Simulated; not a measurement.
# TiCo₂: iterations to self-consistency

Computed with DFT PBE, scalar-relativistic, plane waves, PAW.

```xyz
6
Lattice="0.0000 3.3520 3.3520 3.3520 0.0000 3.3520 3.3520 3.3520 0.0000" Properties=species:S:1:pos:R:3 pbc="T T T"
Ti    3.3520    3.3520    3.3520
Ti    5.0280    5.0280    5.0280
Co    0.8380    0.8380    0.8380
Co    0.8380    2.5140    2.5140
Co    2.5140    2.5140    0.8380
Co    2.5140    0.8380    2.5140
```

```json
{
 "plane-wave cutoff": "420 eV",
 "Γ-centred k-mesh": "10×10×10",
 "occupation rule": "Gaussian smearing, 0.1 eV",
 "list of starting moments (μB, in atom order)": "-0.35 -0.35 0.88 0.88 0.88 0.88",
 "check for lower electronic states after the SCF": "off"
}
```

Each run starts from superposed atomic densities and uses Broyden mixing with its automatic preconditioner, at most 120 iterations and the default threshold on the density residual; only the length of the Broyden history differs.

```tsv
length of the Broyden history	iterations	converged	density residual (eV) at iterations 1, 3, 5
3	24	yes	42 7.1 1.4
5	26	yes	42 7.1 1.4
8	24	yes	42 7.1 1.4
```

Cost: 3 runs of about 3.6 core-minutes in all, on Arm Neoverse V1 (shared hosts).